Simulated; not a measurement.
**Relaxation of Ti**

These are results of DFT r2SCAN, scalar-relativistic, plane waves, PAW, not measurements. Settings: 500 eV cutoff, 10×10×10 k-mesh, Gaussian smearing of 0.10 eV, no spin polarisation.

What was changed in Ge: Ge → Ti on all its sites, cell and atoms relaxed.

Command:

```bash
dft run input.yaml --threads 1 --pin off --max-ram 2560MiB --backend cpu --events-out ev --progress --plain --runs-dir out
```

Input:

```yaml
crystal:
  lattice:
    - [0.0, 3.4480034714, 3.4480034714]
    - [3.4480034714, 0.0, 3.4480034714]
    - [3.4480034714, 3.4480034714, 0.0]
  atoms:
    - { symbol: Ti, position: [0.5, 0.5, 0.5] }
    - { symbol: Ti, position: [0.75, 0.75, 0.75] }
basis:
  ecutwfc: 500
kpoints:
  mp_grid: { grid: [10, 10, 10] }
hamiltonian:
  xc: r2scan
scf:
  occupations: { method: gaussian, width: 0.1 }
output:
  forces: true
  stress: true
  eigenvalues: true
relax:
  adjacent_minimum: "off"
  f_tol: 0.01
  max_steps: 60
  cell: { stress_tol: 0.1 }
```

F is the free energy. Steps run on the plane waves of an earlier cell, but the last one, and at times one on the way, on a freshly chosen basis, so a repeated geometry can differ a little in energy.

Steps:

```tsv
step	F − F(1) (eV)	largest force component (eV/Å)	V (Å³/atom)	P (GPa)
1	0.0000	0.000	40.992	-6.52
2	-0.4413	0.000	35.285	-5.60
3	-0.7671	0.000	30.133	-4.74
4	-1.0576	0.000	25.509	-4.58
5	-1.1964	0.000	21.384	0.14
6	-1.1964	0.000	21.490	0.01
7	-1.1913	0.000	21.490	-0.04
```

Relaxed structure:

```cif
data_structure
_symmetry_space_group_name_H-M 'P 1'
_symmetry_Int_Tables_number 1
_cell_length_a 3.9318
_cell_length_b 3.9318
_cell_length_c 3.9318
_cell_angle_alpha 60.000
_cell_angle_beta 60.000
_cell_angle_gamma 60.000
_cell_volume 42.98
loop_
_atom_site_label
_atom_site_type_symbol
_atom_site_fract_x
_atom_site_fract_y
_atom_site_fract_z
_atom_site_occupancy
Ti1 Ti 0.50000 0.50000 0.50000 1
Ti2 Ti 0.75000 0.75000 0.75000 1
```

Symmetry: Fd-3m, No. 227, cubic system. The conventional cell has a = 5.560 Å, b = 5.560 Å, c = 5.560 Å, α = 90.00°, β = 90.00°, γ = 90.00°. Around Ti (site symmetry -43m) lie 4 Ti at 2.41 Å.

The run converged. It took 49 s on 1 thread of Intel(R) Xeon(R) Platinum 8488C (Sapphire Rapids) (shared host), peak memory 0.66 GiB.